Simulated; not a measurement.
**Could MnRh exist in this structure?**

Plane-wave DFT with scalar-relativistic PAW potentials. The crystal relaxes under PBE to Pm-3m with a = 3.033 Å, 13.95 Å³/atom. Collinear spin; the largest site moment is 3.46 μB.

```
Mn Rh
1.0
     3.03262    0.00000    0.00000
     0.00000    3.03262    0.00000
     0.00000    0.00000    3.03262
Mn Rh
1 1
Direct
  0.00000 0.00000 0.00000
  0.50000 0.50000 0.50000
```

Test it against the elements, against displacements at the zone centre and against strain.

- Energy over the elements: -0.150 eV/atom (PBE, standard states in the same functional, gases uncorrected)
- Optical modes at Γ: all 3 real, at 232 cm⁻¹ (PBEsol, no gap at this level, so no LO-TO term)
- Least eigenvalue of the elastic tensor: 124 GPa (PBEsol, smearing 0.20 eV on a cell relaxed with it; where the run has no gap this value hangs on mesh and smearing)

It passes all three tests. So it is a local minimum against everything tried and bound against the elements. Modes at other wave vectors, other structures and decomposition into other compounds weren't tested here. The modes and the tensor belong to cells relaxed at their own level (13.34 Å³/atom for the tensor), not to the cell shown; modes and shear constants soften as a cell grows, so the larger cell shown may fail a test that the smaller one passes.

Only parallel moments were tried here.

Run times: 7 timed runs behind this needed 2 s to 3 min of wall time each (median 70 s), on 1 to 10 threads of Arm Neoverse V2 or Intel Xeon Platinum 8259CL (Skylake/Cascade Lake), where recorded. For example: PBE cell relaxation, 43 s on one thread; PBEsol elastic-constant run, 3 min on one thread. Each time covers all that its run computed. Some hosts were shared, so the times are rough. The program was a development build.
